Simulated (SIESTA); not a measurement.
## BPO4 under changes of volume

One of the cells (10.384 Å³/atom); the others are scaled copies at fixed shape and fractional positions:

```
P O B
1.0
    -2.16600    2.16600    3.32000
     2.16600   -2.16600    3.32000
     2.16600    2.16600   -3.32000
P O B
1 4 1
Direct
  0.00000 0.00000 0.00000
  0.00700 0.60900 0.87800
  0.87100 0.99300 0.60200
  0.73100 0.12900 0.12200
  0.39100 0.26900 0.39800
  0.75000 0.25000 0.50000
```

```yaml
Program: SIESTA 5.4.2
Functional: LDA
Potentials_or_basis: PseudoDojo 0.4 standard (LDA files)
Basis: DZP (energy shift 0.003 Ry)
Grid_cutoff: 800 Ry
Energy_shift: 0.003 Ry
k_mesh: 7 × 7 × 7
Occupations: fermi-dirac, width 0.05 eV
Spin: no spin polarisation
```

| volume (Å³/atom) | energy over the lowest point (meV/atom) | pressure (GPa) | gap on the mesh (eV) | largest force (eV/Å) |
| --- | --- | --- | --- | --- |
| 9.761 | ? | ? | ? | ? |
| 9.969 | 12.70 | 9.9 | 8.19 | 1.426 |
| 10.176 | 3.23 | 4.8 | 7.99 | 1.294 |
| 10.384 | 0.00 | 0.2 | 7.79 | 1.238 |
| 10.592 | 2.41 | -3.9 | 7.58 | 1.250 |
| 10.799 | 9.90 | -7.6 | 7.37 | 1.313 |
| 11.007 | 21.96 | -10.9 | 7.16 | 1.409 |

Question: What does the run at 9.761 Å³/atom give?

Answer: Energy over the lowest point 29.10 meV/atom; pressure 15.5 GPa; gap on the mesh 8.39 eV; largest force 1.635 eV/Å.

Worked out: A Birch-Murnaghan fit of order 3 (a polynomial in V^(-2/3)) to the other rows has its minimum at 10.40 Å³/atom with B0 = V·E''(V) = 216 GPa and B' = 4.3 at fixed shape and positions, which overstates the stiffness. It gives 29.21 meV/atom at 9.761 Å³/atom, against the run's 29.10, and -dE/dV = 15.6 GPa, against 15.5. A straight line through the other rows of the gap, of slope -10.4 eV per unit of ln V, extrapolates to 8.42 eV, against the run's 8.39.

Energies are extrapolated to zero smearing.

Caveats: an odd mesh through Γ misses points on the zone boundary, where band edges often lie; the basis of atomic orbitals isn't converged, which shifts pressures, moduli and gaps; forces of over 1 eV/Å show positions far from the minimum, so gaps and moduli don't describe the material at rest.

Cost: 7 timed runs behind this (LDA single point; inputs of 6 atoms) needed 62 to 69 s of wall time each (median 64 s), on one thread of Arm Neoverse V2. Launch command of the longest: `siesta < BPO4.fdf > BPO4.out 2>&1`. The hosts were shared with other jobs, which can slow a run.
